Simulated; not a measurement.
**LaMgNi4: Ni vacancy**

Computed with a plane-wave PAW code (scalar-relativistic, PAW set soft_2): PBE, no spin polarisation, 420 eV cutoff, k-mesh 3×3×3.

The relaxed host crystal (no gap at this level of theory):

```
La Mg Ni
1.0
     0.00000    3.57265    3.57265
     3.57265    0.00000    3.57265
     3.57265    3.57265    0.00000
La Mg Ni
1 1 4
Direct
  0.00000 0.00000 0.00000
  0.75000 0.75000 0.75000
  0.37674 0.86978 0.37674
  0.37674 0.37674 0.37674
  0.37674 0.37674 0.86978
  0.86978 0.37674 0.37674
```

Supercell of 24 atoms, rows of the matrix [[-1,1,1],[-1,1,-1],[-1,-1,1]] times the cell vectors; Ni vacancy at (0.377, 0.870, 0.377) in fractions of the cell above. Atoms are relaxed at the host's cell.

Distances from the empty Ni site (Å), by shell of the perfect crystal:

```
shell  perfect crystal  relaxed, charge 0
 3 Ni             2.49               2.54
 3 Ni             2.56               2.63
 3 Mg             2.96               3.08
 3 La             2.97               2.83
```

| charge | gap of the cell on the mesh (eV) |
| --- | --- |
| 0 | 0.00 |

Formation energy of the neutral defect: 1.41 eV, taking atoms from and to the elements' standard states (no corrections for gases), so it belongs to those chemical potentials alone.

Caveats: a metal with Cr, Mn, Fe, Co or Ni was run without spin, and may be magnetic; small supercell, so energies and levels can be off by tenths of an eV; the atoms kept the symmetry of the start, so a distorted state could lie lower.

Wall times, where recorded: PBE single point (24 atoms), 6.1 s; PBE cell relaxation (6 atoms), 14 s; PBE relaxation (23 atoms), 83 s. They ran on 8 threads of Arm Neoverse V1. Launch command: `dft run input.yaml --threads 8 --pin off --max-ram 14336MiB --backend cpu --events-out ev --progress --plain --runs-dir out`. Each time covers all that its run computed. The machines were shared, so the times are rough. The program was a development build.
